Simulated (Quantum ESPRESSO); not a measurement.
A run of Quantum ESPRESSO 7.5 is set up as follows.

pw.in

```
&CONTROL
  calculation = 'scf'
  prefix = 'pwscf'
  outdir = './tmp'
  pseudo_dir = './pseudo'
  tprnfor = .true.
  tstress = .true.
  disk_io = 'nowf'
/
&SYSTEM
  ibrav = 0
  nat = 2
  ntyp = 2
  ecutwfc = 65
  ecutrho = 780
  nbnd = 25
  occupations = 'smearing'
  smearing = 'fd'
  degauss = 0.00367493
  nspin = 2
  starting_magnetization(1) = 0.14
  starting_magnetization(2) = 0.3667
/
&ELECTRONS
  conv_thr = 4d-10
  electron_maxstep = 120
  mixing_beta = 0.3
/
ATOMIC_SPECIES
Ir   192.2170 Ir_pbe_v1.2.uspp.F.UPF
Mn    54.9380 mn_pbe_v1.5.uspp.F.UPF
CELL_PARAMETERS angstrom
   2.7258966415    0.0000000000    0.0000000000
   0.0000000000    2.7258966415    0.0000000000
   0.0000000000    0.0000000000    3.6430000000
ATOMIC_POSITIONS crystal
Ir     0.0000000000    0.0000000000    0.0000000000
Mn     0.5000000000    0.5000000000    0.5000000000
K_POINTS automatic
10 10 7 0 0 0
```

Potentials or basis: SSSP 1.3 efficiency PBE.

Command:

```sh
$ OMP_NUM_THREADS=1 pw.x -in pw.in > pw.out
```

Question: Predict the site moments.

Answer: Ir -0.12; Mn +2.69 μB.

Question: Predict the absolute moment.

Answer: 2.98 μB per cell.

Question: Estimate the pressure.

Answer: -0.2 GPa.

Stress tensor (GPa, compression positive):
```
 1.32  0.00  0.00
 0.00  1.32  0.00
 0.00  0.00 -3.21
```

The run has no spin-orbit coupling, so splittings on Ir are missing.

Timing: the PBE single point behind this (2 atoms in its input) took 5.5 min of wall time on one thread of Arm Neoverse N1. The host was shared with other jobs, which can slow a run.
